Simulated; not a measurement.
GaCuSe2 under changes of volume

One of the cells (18.755 Å³/atom); the others are scaled copies at fixed shape and fractional positions:

```xyz
4
Lattice="3.7744 0.0000 0.0000 0.0000 3.7744 0.0000 0.0000 0.0000 5.2659" Properties=species:S:1:pos:R:3 pbc="T T T"
Se    1.8872    1.8872    0.0000
Se    0.0000    0.0000    2.6329
Ga    1.8872    1.8872    2.6329
Cu    0.0000    0.0000    0.0000
```

Measurements of this composition are mostly on another form, of space group No. 122.

| Property | Result |
| --- | --- |
| Program | unnamed code |
| Functional | PBE |
| Potentials or basis | built-in PAW |
| Cutoff | 420 eV (not typed: the program's choice for these potentials) |
| k mesh | 7 × 7 × 5 |
| Occupations | fermi-dirac, width 0.05 eV |
| Spin | no spin polarisation |

```csv
volume (Å³/atom),energy over the lowest point (meV/atom),pressure (GPa)
17.629,18.57,5.5
18.005,8.10,3.5
18.380,?,?
18.755,0.00,0.1
19.130,1.43,-1.3
19.505,5.97,-2.5
19.880,13.29,-3.6
```

Q: What does the run at 18.380 Å³/atom give?

A: Energy over the lowest point 2.08 meV/atom; pressure 1.7 GPa.

Worked out: A Birch-Murnaghan fit of order 3 (a polynomial in V^(-2/3)) to the other rows has its minimum at 18.78 Å³/atom with B0 = V·E''(V) = 74 GPa and B' = 4.8 at fixed shape and positions, which overstates the stiffness. It gives 2.08 meV/atom at 18.380 Å³/atom, against the run's 2.08, and -dE/dV = 1.7 GPa, against 1.7.

Energies are extrapolated to zero smearing.

Caveats: the run has no spin polarisation.

Timing: 7 timed runs behind this (PBE single point; inputs of 4 atoms) needed 1.2 to 1.7 s of wall time each (median 1.4 s), on 2 threads of Intel Xeon 6975P-C (Granite Rapids). Launch command: `dft run input.yaml --threads 2 --pin off --max-ram 5120MiB --backend cpu --events-out ev --progress --plain --runs-dir out`. The hosts were shared with other jobs. The program was a development build.
